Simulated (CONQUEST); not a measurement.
# TiSeS under changes of volume

One of the cells (21.715 Å³/atom); the others are scaled copies at fixed shape and fractional positions:

```
Se Ti S
1.0
     3.48827    0.00000    0.00000
     0.00000    6.04186    0.00000
     0.00000    0.00000    6.18189
Se Ti S
2 2 2
Direct
  0.00000 0.33333 0.75679
  0.50000 0.83333 0.75679
  0.00000 0.66667 0.01402
  0.50000 0.16667 0.01402
  0.00000 0.00000 0.22919
  0.50000 0.50000 0.22919
```

The cell comes from a database or a generator and needn't be the stable form of this composition.

```yaml
Program: CONQUEST 1.3
Functional: PBE
Potentials_or_basis: PseudoDojo NC PBE, DZP, grid of 40 × 64 × 72 points
k_mesh: 8 × 5 × 5
Occupations: fermi-dirac, width 0.05 eV
Spin: no spin polarisation
```

| volume (Å³/atom) | energy over the lowest point (meV/atom) | pressure (GPa) | largest force (eV/Å) |
| --- | --- | --- | --- |
| 20.412 | ? | ? | ? |
| 20.846 | 20.06 | 5.5 | 0.991 |
| 21.280 | 8.15 | 3.4 | 0.742 |
| 21.715 | 1.62 | 1.5 | 0.501 |
| 22.149 | 0.00 | -0.2 | 0.279 |
| 22.583 | 2.74 | -1.7 | 0.212 |
| 23.017 | 9.50 | -3.2 | 0.329 |

What does the run at 20.412 Å³/atom give?

Energy over the lowest point 37.86 meV/atom; pressure 7.8 GPa; largest force 1.271 eV/Å.

Worked out: A Birch-Murnaghan fit of order 3 (a polynomial in V^(-2/3)) to the other rows has its minimum at 22.09 Å³/atom with B0 = V·E''(V) = 84 GPa and B' = 4.1 at fixed shape and positions, which overstates the stiffness. It gives 37.93 meV/atom at 20.412 Å³/atom, against the run's 37.86, and -dE/dV = 7.8 GPa, against 7.8.

Energies are extrapolated to zero smearing.

Caveats: this functional lacks dispersion, which binds the layers, so the pressure and a relaxed spacing across them are unreliable; the basis of atomic orbitals isn't converged, which shifts pressures, moduli and gaps; forces of over 1 eV/Å show positions far from the minimum, so gaps and moduli don't describe the material at rest (some runs).

Time and hardware: 7 timed runs behind this (PBE equation of state) needed 77 s to 1.7 min of wall time each (median 83 s), on one thread of AMD EPYC 9R45 (Zen 5). Launch command: `OMP_NUM_THREADS=1 Conquest`. The hosts were shared with other jobs.
